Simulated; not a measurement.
AgI:

```
I Ag
1.0
     0.00000    3.23650    3.23650
     3.23650    0.00000    3.23650
     3.23650    3.23650    0.00000
I Ag
1 1
Direct
  0.75000 0.75000 0.75000
  0.00000 0.00000 0.00000
```

Measurements of this composition are mostly on another form, of space group No. 229.

Base run:

| Property | Result |
| --- | --- |
| Program | unnamed code |
| Functional | PBE0 |
| Potentials or basis | built-in PAW |
| Cutoff | 420 eV (not typed: the program's choice for these potentials) |
| k mesh | 6 × 6 × 6 |
| Occupations | fermi-dirac, width 0.05 eV |
| Spin | no spin polarisation |

Its results: band gap on the k mesh 3.15 eV, direct; pressure 2.0 GPa.

Task: The run is repeated on the same cell with these changes: functional from PBE0 to HSE06. What comes out?

Result: Band gap on the k mesh 2.49 eV, direct; pressure 2.1 GPa.

Caveats: spin-orbit coupling is left out, which moves the levels of the heavy elements; the PAW data sets come from PBE, with cores solved anew for the run's functional, which leaves a small shift of forces and pressure; the thresholds are loose for stress.

Wall time of the runs with 2 atoms in the input: PBE0 band structure, 66 s; HSE06 band structure, 80 s. They ran on one NVIDIA H100 GPU, with 2 threads of AMD EPYC 7R13 (Zen 3). Each time covers all that its run computed. The hosts were shared with other jobs. The program was a development build.
